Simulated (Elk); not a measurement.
The cell comes from COD entry 1539749, which wasn't checked; take it as a given geometry.

A run on SmTl: DFT, PBE, all-electron APW+lo, non-relativistic limit (speed of light scaled up) (Elk 11.2.3 with local patches). The input:

```
tasks
  0
  110
  115
  15

xctype
  20

rgkmax
  8.0

gmaxvr
  16.0

lmaxapw
  10

lmaxo
  7

lmaxi
  3

nrmtscf
  2.0

nempty
  8

epspot
  1e-06

epsengy
  1e-05

maxscl
  120

hmaxvr
  6.0

lradstp
  4

swidth
  0.001

solscf
  1000

reducebf
  0.5

spinpol
  .true.

tforce
  .true.

sppath
  './'

avec
  6.75735636158 0.00000000000 0.00000000000
  0.00000000000 6.75735636158 0.00000000000
  0.00000000000 0.00000000000 8.16739631063

atoms
  2
  'Sm.in'
  1
  0.000000000000 0.000000000000 0.000000000000   0.000 0.000 -0.500
  'Tl.in'
  1
  0.500000000000 0.500000000000 0.500000000000   0.000 0.000 0.000

ngridk
  8 8 7
```

Sphere radii set in the species files: Sm 2.80, Tl 2.80 bohr.

Total energy and RMS change of the potential by loop (first and last loops):

```csv
loop,E (Ha),RMS ΔV (Ha)
1,-29004.050343,–
2,-28967.958988,4.88e+02
3,-29167.399556,2.46e+02
4,-28853.049243,8.31e+01
5,-29062.934962,3.09e+01
113,-29003.555426,1.69e-06
114,-29003.555429,1.78e-06
115,-29003.555427,1.73e-06
116,-29003.555425,1.34e-06
117,-29003.555432,1.49e-06
118,-29003.555419,1.76e-06
119,-29003.555433,1.95e-06
120,-29003.555425,–
```

Messages:

```
Warning(linengy): could not find 2 linearisation energies in s.c. loop 4
```

**Question.** Did this run give a result to trust?

**Answer.** No. The loop stopped after 120 iterations without meeting its targets.

Run time: the Elk run behind this (2 atoms in its input) lasted 12 min of wall time on one thread (processor not recorded). The command was `OMP_NUM_THREADS=1 elk`.
